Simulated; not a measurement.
# EuS (rocksalt structure)

**What was measured.** From “The Influence of Yb Doping and Sintering Conditions on the Magnetocaloric and Mechanical Properties of EuS”, 2022, pmc:9457925, for a ceramic of EuS: lattice constant a 5.9691 Å.

From “Crystal-field mediated electronic transitions of EuS up to 35 GPa”, 2022, pmc:8786971, for a bulk crystal of EuS: bulk modulus 61.5 ± 0.5 GPa.

Computed with an electronic-structure code (plane waves, PAW, 500 eV cutoff): r²SCAN, scalar-relativistic, collinear spin, 10×10×10 k-mesh, Gaussian smearing of 0.05 eV. The datasets are the program's generated set soft_2.

```cif
data_structure
_symmetry_space_group_name_H-M 'Fm-3m'
_symmetry_Int_Tables_number 225
_cell_length_a 5.8734
_cell_length_b 5.8734
_cell_length_c 5.8734
_cell_angle_alpha 90.000
_cell_angle_beta 90.000
_cell_angle_gamma 90.000
_cell_volume 202.61
loop_
_atom_site_label
_atom_site_type_symbol
_atom_site_symmetry_multiplicity
_atom_site_Wyckoff_symbol
_atom_site_fract_x
_atom_site_fract_y
_atom_site_fract_z
_atom_site_occupancy
Eu1 Eu 4 b 0.50000 0.00000 0.00000 1
S1 S 4 a 0.00000 0.00000 0.00000 1
```

The compound is reported in the structure type of the start.

Magnetic state: ferromagnetic, site spin moments Eu 6.79; S -0.07 μB.

The cell above was scaled in volume, its shape and atoms being fixed by the lattice's symmetry. Energies are counted from the cell above.

The cell is relaxed to zero pressure at this level.

| V (Å³/atom) | ΔE (meV/atom) | P (GPa) | largest moment (μB) |
| --- | --- | --- | --- |
| 24.31 | 7.4 | 2.4 | 6.76 |
| 24.82 | 1.8 | 1.1 | 6.78 |
| 25.33 | 0.0 | 0.0 | 6.79 |
| 25.83 | 1.6 | -1.0 | 6.80 |
| 26.34 | 6.3 | -1.9 | 6.82 |
| 27.10 | 18.4 | -3.2 | 6.83 |

**Question.** What do the points give for the equilibrium volume, the bulk modulus and its pressure derivative (third-order Birch–Murnaghan)?

**Answer.** V0 = 25.33 Å³/atom, B0 = 54 GPa, B0′ = 4.1.

B0·V0 = 53.6 GPa × 25.33 Å³ = 8.48 eV/atom sets the scale: near the minimum ΔE ≈ ½ B0 V0 x², with x = V/V0 − 1, and a pressure of 0.5 GPa squeezes the volume by about 1 %. At the ends of the curve: x = −4.0 % predicts 6.8 meV/atom and the run gives 7.4; x = +7.0 % predicts 20.7 meV/atom and the run gives 18.4. The curve is steeper than the parabola on the compressed side and flatter on the expanded side: the bulk modulus rises with pressure.

**Against experiment.** A measured lattice constant a of EuS is 5.9691 Å (ceramic; “The Influence of Yb Doping and Sintering Conditions on the Magnetocaloric and Mechanical Properties of EuS”, 2022, pmc:9457925); the calculated 5.873 Å misses it by -1.6 %. The calculation is for a static lattice, without zero-point motion or thermal expansion, which are too small to cover a miss of this size. A measured bulk modulus of EuS is 61.5 GPa (quoted in “Crystal-field mediated electronic transitions of EuS up to 35 GPa”, 2022, pmc:8786971); the calculated 54 GPa misses it by -12.8 %.

These numbers lack spin–orbit coupling. The run wasn't fully tested for a lower electronic state. Site moments are of spin, integrated over atomic spheres. The run is a metal.

Run times: 6 of the runs behind this (inputs of 2 atoms) took 11 to 24 s of wall time each (median 13 s), on 2 threads of Arm Neoverse V2. Launch command: `dft run input.yaml --threads 2 --pin off --max-ram 2662MiB --backend cpu --events-out ev --progress --plain --runs-dir out`. The hosts were shared with other jobs. The program was a development build.
